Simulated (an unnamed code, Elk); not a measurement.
**Volume dependence in CdTe by APW+lo**

```yaml
crystal:
  lattice:
    - [0.00000, 3.20500, 3.20500]
    - [3.20500, 0.00000, 3.20500]
    - [3.20500, 3.20500, 0.00000]
  atoms:
    - { symbol: Cd, position: [0.00000, 0.00000, 0.00000] }
    - { symbol: Te, position: [0.75000, 0.75000, 0.75000] }
```

Atom numbers follow the list: Cd1, Te2.

The cell is COD entry 1010539, as deposited and not checked against the literature; nothing was relaxed. It differs from other determinations.

Spin–orbit coupling is left out, though it moves levels of the heavy atoms by tenths of an eV or more.

Method: Elk 11.2.3 with local patches, DFT, PBE, all-electron APW+lo, Dirac cores, scalar-relativistic bands.

Settings: a Γ-centred 8×8×8 k mesh, Fermi–Dirac smearing of 0.0816 eV, R·Kmax = 8 on the mean sphere radius, lmax = 10, no spin polarisation; the unnamed code's LAPW agrees with Elk's plain run of this crystal within 0.15 eV in the gap (where the two part, Elk's levels and gaps are left out).

Sphere radii are held at Cd 2.42, Te 2.42 bohr in all runs.

```csv
run,gap on the k mesh (eV),sphere charge Cd1 (e),sphere charge Te2 (e)
V/V(cell) = 0.9405,?,46.336,49.526
V/V(cell) = 0.97,?,46.310,49.505
V/V(cell) = 1,0.86,46.286,49.486
V/V(cell) = 1.03,0.77,46.265,49.469
V/V(cell) = 1.06,?,46.245,49.453
```

**Question.** Fill in "gap on the k mesh (eV)" for the row "V/V(cell) = 0.9405".

**Answer.** 1.05.

**Question.** Fill in "gap on the k mesh (eV)" for the row "V/V(cell) = 1.06".

**Answer.** 0.68.

**Question.** Give the missing entry: row "V/V(cell) = 0.97", column "gap on the k mesh (eV)".

**Answer.** 0.95.

Wall time of the runs with 2 atoms in the input: unnamed code, 28 s. They ran on one thread of various Arm Neoverse and Intel Xeon processors (where recorded). Some hosts were shared with other jobs. The unnamed code was a development build.
